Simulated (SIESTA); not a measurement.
Crystal: CaHCl.

```xyz
6
Lattice="3.8510 0.0000 0.0000 0.0000 3.8510 0.0000 0.0000 0.0000 6.8610" Properties=species:S:1:pos:R:3 pbc="T T T"
Ca    1.9255    0.0000    5.8593
Ca    0.0000    1.9255    1.0017
Cl    1.9255    0.0000    2.0926
Cl    0.0000    1.9255    4.7684
H     1.9255    1.9255    0.0000
H     0.0000    0.0000    0.0000
```

Base run:

```yaml
Program: SIESTA 5.4.2
Functional: PBEsol
Potentials_or_basis: PseudoDojo 0.4 standard (PBEsol files)
Basis: DZP (energy shift 0.003 Ry; two zetas on semicore shells; d shell added on Ca)
Grid_cutoff: 800 Ry
Energy_shift: 0.003 Ry
k_mesh: 7 × 7 × 4
Occupations: fermi-dirac, width 0.05 eV
Spin: no spin polarisation
```

Its results: band gap on the k mesh 4.23 eV, direct; pressure 1.5 GPa; largest force 1.137 eV/Å.

Q: The run is repeated on the same cell with these changes: functional from PBEsol to LDA; potentials or basis from PseudoDojo 0.4 standard (PBEsol files) to PseudoDojo 0.4 standard (LDA files). What comes out?

A: Band gap on the k mesh 4.12 eV, direct; pressure -0.7 GPa; largest force 1.085 eV/Å.

Caveats: the basis of atomic orbitals isn't converged, which shifts pressures, moduli and gaps; forces of over 1 eV/Å show positions far from the minimum, so gaps and moduli don't describe the material at rest.

Wall time of the runs with 6 atoms in the input: LDA band structure, 1.8 min; PBEsol band structure, 1.8 min. They ran on one thread of Arm Neoverse V1. Launch command: `siesta < CaHCl.fdf > CaHCl.out 2>&1`. Each time covers all that its run computed. The hosts were shared with other jobs, which can slow a run.
